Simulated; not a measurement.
# TiPd (Pm-3m): convergence with k mesh

Aim: find how far k mesh must go before the results for TiPd settle, at PBE. This setting moves, with any that are tied to it; all else stays.

All numbers are computed with an electronic-structure code; they aren't measurements. Logs are shortened: lines on timing, memory, paths and dates and some standing lists are left out, and cuts for length are marked.

### Step 1. Starting point

It takes space group Pm-3m (No. 221, cubic). The conventional cell has a = 3.180 Å, b = 3.180 Å, c = 3.180 Å, α = 90.00°, β = 90.00°, γ = 90.00°. Around Pd (site symmetry m-3m) lie 8 Ti at 2.75 Å. Around Ti (site symmetry m-3m) lie 8 Pd at 2.75 Å.

### Step 2. With k mesh 3 × 3 × 3

Input file input.yaml:

```yaml
crystal:
  lattice:
    - [3.18, 0.0, 0.0]
    - [0.0, 3.18, 0.0]
    - [0.0, 0.0, 3.18]
  atoms:
    - { symbol: Pd, position: [0.0, 0.0, 0.0] }
    - { symbol: Ti, position: [0.5, 0.5, 0.5] }
hamiltonian:
  xc: pbe
  pseudopotentials: { kind: nc, source: spms }
kpoints:
  mp_grid: { grid: [3, 3, 3] }
scf:
  occupations: { method: cold, width: 0.05 }
output:
  forces: true
  stress: true
  eigenvalues: true
```

Potentials or basis: SPMS NC.

On the command line:

```console
> dft run input.yaml --threads 2 --pin off --max-ram 5632MiB --backend cpu --events-out ev --progress --plain --runs-dir out
```

The log of the run:

```text
Warning: RAYON_NUM_THREADS=2 ignored (pool sized by the plan → 2); use --threads N
Engine: dft, x86_64-unknown-linux-gnu
Pseudopotentials: kind: nc
Pseudopotential: Pd, nc, valence charge 18, recommended cutoff 653.073269903712 eV (normal), Pd.nc.paw
Pseudopotential: Ti, nc, valence charge 12, recommended cutoff 707.4960423956879 eV (normal), Ti.nc.paw
Functional definition: PBE
  parameter kappa = 0.804
  parameter beta = 0.06672455060314922
  exchange = pbe_x(kappa = kappa, mu = beta*pi^2/3)
  correlation = pbe_c(beta = beta)
Crystal: 2 atoms, lattice volume = 32.157 Å³
Basis set: ecut = 707.4960423956879 eV, 1357 PW (Γ), exchange–correlation on 60×60×60 points (8 copies of the dense FFT grid, shifted against one another)
Bands: 19, of which v1, the nominal top of the filled ones, is band 15 counted from 1 (14 counted from 0)
Symmetry: 48 space group operations
Space group: Pm-3m (ITA 221), of the structure as read, at distance tolerance 3.2e-5 Å
k-points: 4 of 27
Non-local potential: Pd, projectors of the file, l = 0: 2, l = 1: 2, l = 2: 2
Non-local potential: Ti, projectors of the file, l = 0: 2, l = 1: 2, l = 2: 2
Initial density: superposition of atomic densities (chi_scale 0.1, normalization cell, long waves kept (reshape's long-wave potential 0.00 eV rms))
Initial wavefunctions: pseudopotential atomic-orbital guess
Functional: x = pbe(κ = 0.804, μ = 0.2195149727645171), c = pbe(β = 0.06672455060314922)
SCF iter   1: F=—  HF=-5245.385906 eV  |F-HF|=—  |Δ(HF+E_count)|=         —  Δρ=6.08e-1  dr2=1.98e2  ethr=3.10e-3  ⟨swp⟩=5.0  Hψ=313  notcnv=0
preconditioner: auto → none  [insulator: Δε(μ)=0.295 eV  Ē_g=3.714 eV  σ=0.050 eV  W_gap=0.75  n_scr=6 (ndim 8)  ℏωp=24.5 eV  f_vac=0.000  D(μ)=12.62/eV (n_scr^D=340)  ε∞_Penn≈44.5]
SCF iter   2: F=—  HF=-5330.744516 eV  |F-HF|=—  |Δ(HF+E_count)|=    8.54e1  S|Δr|=    0.00e0  Δρ=7.02e-1  dr2=2.34e2  ethr=3.10e-3  ⟨swp⟩=5.0  Hψ=307  notcnv=0  defer=2
SCF iter   3: F=—  HF=-5254.051598 eV  |F-HF|=—  |Δ(HF+E_count)|=    7.67e1  S|Δr|=    0.00e0  Δρ=3.64e-1  dr2=7.12e1  ethr=3.10e-3  ⟨swp⟩=4.2  Hψ=243  notcnv=0  defer=1
SCF iter   4: F=—  HF=-5233.640247 eV  |F-HF|=—  |Δ(HF+E_count)|=    2.04e1  S|Δr|=    0.00e0  Δρ=1.50e-1  dr2=1.28e1  ethr=3.10e-3  ⟨swp⟩=3.8  Hψ=208  notcnv=0  defer=1
SCF iter   5: F=—  HF=-5231.190102 eV  |F-HF|=—  |Δ(HF+E_count)|=    2.45e0  S|Δr|=    0.00e0  Δρ=4.93e-2  dr2=1.12e0  ethr=3.10e-3  ⟨swp⟩=3.0  Hψ=189  notcnv=0  defer=1
SCF iter   6: F=—  HF=-5231.006749 eV  |F-HF|=—  |Δ(HF+E_count)|=   1.83e-1  S|Δr|=    0.00e0  Δρ=8.43e-3  dr2=1.11e-2  ethr=3.10e-3  ⟨swp⟩=2.0  Hψ=116  notcnv=0  defer=1
SCF iter   7: F=—  HF=-5231.006286 eV  |F-HF|=—  |Δ(HF+E_count)|=   4.63e-4  S|Δr|=    0.00e0  Δρ=2.67e-3  dr2=9.39e-4  ethr=3.70e-5  ⟨swp⟩=2.0  Hψ=100  notcnv=0  defer=1
SCF iter   8: F=—  HF=-5231.006378 eV  |F-HF|=—  |Δ(HF+E_count)|=   9.11e-5  S|Δr|=    0.00e0  Δρ=1.46e-3  dr2=1.02e-3  ethr=3.13e-6  ⟨swp⟩=2.2  Hψ=123  notcnv=0  defer=1
SCF iter   9: F=—  HF=-5231.006273 eV  |F-HF|=—  |Δ(HF+E_count)|=   1.05e-4  S|Δr|=    0.00e0  Δρ=7.69e-4  dr2=3.16e-4  ethr=3.13e-6  ⟨swp⟩=1.0  Hψ=75  notcnv=0  defer=1
SCF iter  10: F=—  HF=-5231.006215 eV  |F-HF|=—  |Δ(HF+E_count)|=   5.75e-5  S|Δr|=    0.00e0  Δρ=1.66e-4  dr2=1.53e-5  ethr=1.05e-6  ⟨swp⟩=2.0  Hψ=81  notcnv=0  defer=1
SCF iter  11: F=—  HF=-5231.006193 eV  |F-HF|=—  |Δ(HF+E_count)|=   2.27e-5  S|Δr|=    0.00e0  Δρ=2.28e-5  dr2=1.95e-7  ethr=5.09e-8  ⟨swp⟩=2.0  Hψ=96  notcnv=0  defer=1
SCF iter  12: F=-5231.006193 eV  HF=-5231.006193 eV  |F-HF|=9.43e-10  |Δ(HF+E_count)|=   2.90e-8  S|Δr|=    0.00e0  Δρ=2.32e-6  dr2=1.22e-9  ethr=3.33e-10  ⟨swp⟩=6.8  Hψ=343  notcnv=0
SCF 1 converged in 12 iterations: F = -5231.006193 eV  dr2 = 1.22e-9
SCF converged after 12 iterations
Stability not checked: this state was not tested for a lower state beside it, because cold or Methfessel-Paxton smearing, or corrected tetrahedra, fill the levels in a way that the test cannot read (fill_not_monotonic; see scf.lower_state_search)
Free energy (F): -5231.006193 eV
Harris-Foulkes:  -5231.006193 eV  (|F-HF|=9.43e-10)
Internal energy: -5230.998632 eV  (E = F + TS)
E sigma→0 (E₀):  -5231.003673 eV
Entropy (-TS):   -0.007561 eV (-3.780 meV/atom)
Fermi energy:    17.338271 eV
--- Per-component energies (eV) ---
  E_band       = -320.231329
  E_kinetic    = 1764.849017
  E_local      = -2990.034850  (includes V_loc(G=0)·N_el)
  E_nonlocal   = -505.516653
  E_hartree    = 1071.126424
  E_xc         = -780.667085
  E_vxc        = -731.780064  (∫ρ·V_xc dr)
  E_ewald      = -3790.755485
  E_smearing   = -0.007561  (= −TS)
  E_closure    = -0.000000  (closes the sum)
  Σ components = -5231.006193   (vs F -5231.006193, Δ=0.00e0)
--- Forces (eV/Å), atoms counted from 1 ---
  atom   1  Pd    -0.00000000    -0.00000000    -0.00000000
  atom   2  Ti     0.00000000    -0.00000000    -0.00000000
  max |Σ_I F_I| component: 1.97e-29 eV/Å
--- Stress (GPa, compression-positive) ---
       -1.671669      -0.000000      -0.000000
        0.000000      -1.671669       0.000000
        0.000000       0.000000      -1.671669
  P = ⅓ Tr σ = -1.6717 GPa (-16.717 kbar)
--- Band table (eV) ---
  k-point 0: bands = ["-67.8719", "-40.0039", "-33.6628", "-33.6628", "-33.6628", "-16.1686", "-16.1686", "-16.1686", "9.8856", "12.0694", "12.0694", "14.1551", "14.1551", "14.1551", "17.8257", "17.8257", "19.5641", "19.5641", "19.5641"]
  k-point 1: bands = ["-67.8701", "-39.9955", "-33.6917", "-33.6597", "-33.6597", "-16.2921", "-16.1628", "-16.1628", "11.5872", "12.6559", "13.0402", "13.9092", "13.9092", "14.4202", "16.9285", "17.5787", "18.1384", "18.1384", "19.1442"]
  k-point 2: bands = ["-67.8684", "-39.9843", "-33.6930", "-33.6908", "-33.6569", "-16.2781", "-16.2703", "-16.1524", "12.0881", "12.4793", "13.4655", "13.7358", "13.9858", "14.6999", "17.3371", "17.8871", "17.8993", "18.7979", "19.5415"]
  k-point 3: bands = ["-67.8666", "-39.9735", "-33.6893", "-33.6893", "-33.6892", "-16.2654", "-16.2654", "-16.2644", "12.6797", "13.0536", "13.0536", "14.0056", "14.0056", "14.4496", "17.1660", "17.1660", "19.0128", "19.0128", "20.5560"]
```

Wall time 0.7 s (2 threads of Intel Xeon at 2.50GHz (Skylake/Cascade Lake), shared host); peak memory 0.26 GiB.

What came out:

* Free energy: -5231.0062 eV
* Pressure: -1.7 GPa
* Band gap on the k mesh: none (metal or under the smearing width)

### Step 3. With k mesh 4 × 4 × 4

input.yaml, as its differences from that of step 2:

```diff
@@ -12,3 +12,3 @@
 kpoints:
-  mp_grid: { grid: [3, 3, 3] }
+  mp_grid: { grid: [4, 4, 4] }
 scf:
```

Potentials or basis: SPMS NC.

On the command line:

```console
> dft run input.yaml --threads 2 --pin off --max-ram 5632MiB --backend cpu --events-out ev --progress --plain --runs-dir out
```

It took 1.1 s on 2 threads of Intel Xeon at 2.50GHz (Skylake/Cascade Lake), shared host; peak memory 0.27 GiB.

What came out:

- Free energy: -5231.1176 eV
- Pressure: -0.5 GPa
- Band gap on the k mesh: none (metal or under the smearing width)

### Step 4. With k mesh 5 × 5 × 5

input.yaml, as its differences from that of step 3:

```diff
@@ -12,3 +12,3 @@
 kpoints:
-  mp_grid: { grid: [4, 4, 4] }
+  mp_grid: { grid: [5, 5, 5] }
 scf:
```

On the command line:

```console
> dft run input.yaml --threads 2 --pin off --max-ram 5632MiB --backend cpu --events-out ev --progress --plain --runs-dir out
```

It took 1.2 s on 2 threads of Intel Xeon at 2.50GHz (Skylake/Cascade Lake), shared host; peak memory 0.27 GiB.

What came out:

* Free energy: -5230.9557 eV
* Pressure: 0.7 GPa
* Band gap on the k mesh: none (metal or under the smearing width)

### Step 5. With k mesh 6 × 6 × 6

input.yaml, as its differences from that of step 4:

```diff
@@ -12,3 +12,3 @@
 kpoints:
-  mp_grid: { grid: [5, 5, 5] }
+  mp_grid: { grid: [6, 6, 6] }
 scf:
```

On the command line:

```console
> dft run input.yaml --threads 2 --pin off --max-ram 5632MiB --backend cpu --events-out ev --progress --plain --runs-dir out
```

It took 2 s on 2 threads of Intel Xeon at 2.50GHz (Skylake/Cascade Lake), shared host; peak memory 0.29 GiB.

Results:

```
Free energy            : -5231.0287 eV
Pressure               : -0.6 GPa
Band gap on the k mesh : none (metal or under the smearing width)
```

### Step 6. With k mesh 8 × 8 × 8

input.yaml, as its differences from that of step 5:

```diff
@@ -12,3 +12,3 @@
 kpoints:
-  mp_grid: { grid: [6, 6, 6] }
+  mp_grid: { grid: [8, 8, 8] }
 scf:
```

Potentials or basis: SPMS NC.

On the command line:

```console
> dft run input.yaml --threads 2 --pin off --max-ram 5632MiB --backend cpu --events-out ev --progress --plain --runs-dir out
```

It took 2.6 s on 2 threads of Intel Xeon at 2.50GHz (Skylake/Cascade Lake), shared host; peak memory 0.31 GiB.

Results (log left out):

```
Free energy            : -5231.0232 eV
Pressure               : -0.2 GPa
Band gap on the k mesh : none (metal or under the smearing width)
```

### Step 7. With k mesh 9 × 9 × 9

input.yaml, as its differences from that of step 6:

```diff
@@ -12,3 +12,3 @@
 kpoints:
-  mp_grid: { grid: [8, 8, 8] }
+  mp_grid: { grid: [9, 9, 9] }
 scf:
```

On the command line:

```console
> dft run input.yaml --threads 2 --pin off --max-ram 5632MiB --backend cpu --events-out ev --progress --plain --runs-dir out
```

Wall time 2.5 s (2 threads of Intel Xeon at 2.50GHz (Skylake/Cascade Lake), shared host); peak memory 0.31 GiB.

It converged, with:

```
Free energy            : -5231.0279 eV
Pressure               : -0.5 GPa
Band gap on the k mesh : none (metal or under the smearing width)
```

### Step 8. With k mesh 11 × 11 × 11

input.yaml, as its differences from that of step 7:

```diff
@@ -12,3 +12,3 @@
 kpoints:
-  mp_grid: { grid: [9, 9, 9] }
+  mp_grid: { grid: [11, 11, 11] }
 scf:
```

On the command line:

```console
> dft run input.yaml --threads 2 --pin off --max-ram 5632MiB --backend cpu --events-out ev --progress --plain --runs-dir out
```

Wall time 4.3 s (2 threads of Intel Xeon at 2.50GHz (Skylake/Cascade Lake), shared host); peak memory 0.33 GiB.

Results (log left out):

- Free energy: -5231.0261 eV
- Pressure: -0.5 GPa
- Band gap on the k mesh: none (metal or under the smearing width)

### Step 9. With k mesh 14 × 14 × 14

input.yaml, as its differences from that of step 8:

```diff
@@ -12,3 +12,3 @@
 kpoints:
-  mp_grid: { grid: [11, 11, 11] }
+  mp_grid: { grid: [14, 14, 14] }
 scf:
```

Potentials or basis: SPMS NC.

On the command line:

```console
> dft run input.yaml --threads 2 --pin off --max-ram 5632MiB --backend cpu --events-out ev --progress --plain --runs-dir out
```

Run time: 8.4 s. Hardware: 2 threads of Intel Xeon at 2.50GHz (Skylake/Cascade Lake), shared host; peak memory 0.37 GiB.

The run converged. Its results:

```
Free energy            : -5231.0294 eV
Pressure               : -0.4 GPa
Band gap on the k mesh : none (metal or under the smearing width)
```

### Step 10. The series at a glance

```tsv
k mesh	energy less the tightest run, at zero smearing (meV/atom)	pressure (GPa)	SCF cycles	CPU time (s)	peak memory (GiB)
3 × 3 × 3	12.88	-1.67	12	1.1	0.26
4 × 4 × 4	-43.36	-0.54	11	1.8	0.27
5 × 5 × 5	36.53	0.66	13	2	0.27
6 × 6 × 6	0.88	-0.62	11	3.5	0.29
8 × 8 × 8	3.11	-0.23	12	4.8	0.31
9 × 9 × 9	0.79	-0.46	10	4.6	0.31
11 × 11 × 11	1.82	-0.45	11	8	0.33
14 × 14 × 14	0.00	-0.42	11	16	0.37
```

Against the tightest run, the pressure stays within 0.1 GPa from 9 × 9 × 9 on. Not settled before the last step: the energy (to 1 meV/atom). Meshes of other sizes hit other points, so gaps and Fermi surfaces needn't settle smoothly. The tightest run that finished is the yardstick and may itself not be fully converged.
